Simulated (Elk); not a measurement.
## Bands of NiCl2

```
Ni Cl
1.0
     1.74150    1.00546    5.80000
    -1.74150    1.00546    5.80000
     0.00000   -2.01091    5.80000
Ni Cl
1 2
Direct
  0.00000 0.00000 0.00000
  0.25510 0.25510 0.25510
  0.74490 0.74490 0.74490
```

Atoms are numbered in the order listed.

The conventional cell has a = 3.483 Å, b = 3.483 Å, c = 17.400 Å, α = 90.00°, β = 90.00°, γ = 120.00°. Ni (atom 1) has 6 Cl at 2.43 Å as nearest neighbours. Cl (atom 2) has 3 Ni at 2.43 Å as nearest neighbours.

The geometry is COD entry 2310380, unchecked; take it as a test cell.

Semilocal functionals without U often leave such compounds metallic or with too small a gap, and the real magnetic order may differ.

Runs of this kind can end on a higher state of the open shell or of the magnetic order, so this needn't be the ground state of the method.

Method: DFT, PBE, all-electron APW+lo, Dirac cores, scalar-relativistic bands in Elk 11.2.3 with local patches.

Numerical set-up: a Γ-centred 10×10×10 k mesh, Fermi–Dirac smearing of 0.0272 eV, R·Kmax = 8 on the mean sphere radius, lmax = 10, spin-polarised from start moments Ni1 up, ending with a cell moment of 2.00 μB; Elk's stock basis has no local orbital for empty d or f shells, so empty levels can lie too high; no run of a second program bears this one out, and levels, gaps and moments can depend on Elk's basis and start.

Points in fractions of the reciprocal vectors of this cell: Γ (0, 0, 0), T (0.5, 0.5, 0.5), H2 (0.813, 0.187, 0.5), H0 (0.5, -0.187, 0.187), L (0.5, 0, 0), S0 (0.343, -0.343, 0), S2 (0.657, 0, 0.343), F (0.5, 0, 0.5). The path joins them by straight lines in the order Γ–T–H2–H0–L–Γ–S0–S2–F; legs that retrace an earlier one aren't tabulated. Energies are in eV from the top of the valence band.

**Question.** Is there a gap, and where are the band edges?

**Answer.** 1.08 eV, indirect from T (0.5, 0.5, 0.5) to the line Γ–S0 (0.343, -0.343, 0).

**Question.** List the levels between -8 and 6 eV at the symmetry points.

**Answer.** 
Γ spin-up: -5.17, -3.87 (×2), -1.78 (×2), -1.44 (×2), -1.37, -1.35, -0.07 (×2), 4.54
Γ spin-down: -4.94, -2.75 (×2), -1.18 (×2), -1.10, -0.78 (×2), -0.59, 1.50 (×2), 4.76
T spin-up: -4.40, -3.85 (×2), -2.63, -1.78 (×2), -1.53 (×2), -1.28, 0.00 (×2), 5.78
T spin-down: -4.15, -2.71 (×2), -2.41, -1.27 (×2), -0.77 (×2), -0.53, 1.54 (×2)
H2 spin-up: -4.80, -4.44, -4.21, -3.69, -3.37, -3.03, -1.51, -1.27, -1.23, -0.62, -0.52
H2 spin-down: -4.58, -4.15, -3.83, -3.14, -2.50, -2.42, -0.71, -0.43, -0.41, 1.30, 1.34
H0 spin-up: -4.80, -4.44, -4.21, -3.69, -3.37, -3.03, -1.51, -1.27, -1.23, -0.62, -0.52
H0 spin-down: -4.58, -4.15, -3.83, -3.14, -2.50, -2.42, -0.71, -0.43, -0.41, 1.30, 1.34
L spin-up: -5.23, -4.32, -3.82, -3.75, -2.83, -2.54, -1.81, -1.52, -1.30, -0.49, -0.26, 5.67
L spin-down: -4.99, -4.11, -2.97, -2.73, -2.61, -2.31, -0.81, -0.52, -0.46, 1.40, 1.42
S0 spin-up: -4.77, -4.37, -4.30, -3.64, -3.42, -3.08, -1.51, -1.25, -1.24, -0.61, -0.54
S0 spin-down: -4.55, -4.04, -3.98, -3.14, -2.52, -2.44, -0.71, -0.42, -0.41, 1.29, 1.34
S2 spin-up: -4.77, -4.37, -4.30, -3.64, -3.42, -3.08, -1.51, -1.25, -1.24, -0.61, -0.54
S2 spin-down: -4.55, -4.04, -3.98, -3.14, -2.52, -2.44, -0.71, -0.42, -0.41, 1.29, 1.34
F spin-up: -5.46, -4.57, -3.76, -3.44, -2.69, -2.55, -1.83, -1.51, -1.31, -0.11, -0.10, 4.84
F spin-down: -5.23, -4.37, -2.62, -2.45, -2.44, -2.32, -0.87, -0.52, -0.47, 1.53, 1.63, 5.13

**Question.** What is the character of the state at the top of the valence band on the path?

**Answer.** Cl p 47 %, Ni d 40 % inside the spheres, with 13 % between them (or in higher l).

**Question.** What is the character of the state at the bottom of the conduction band on the path?

**Answer.** Ni d 76 %, Cl p 12 % inside the spheres, with 11 % between them (or in higher l).

Kohn–Sham gaps of semilocal functionals usually fall short of measured ones.

Time and hardware: the Elk run behind this (3 atoms in its input) needed 8.9 min of wall time on one thread (processor not recorded).
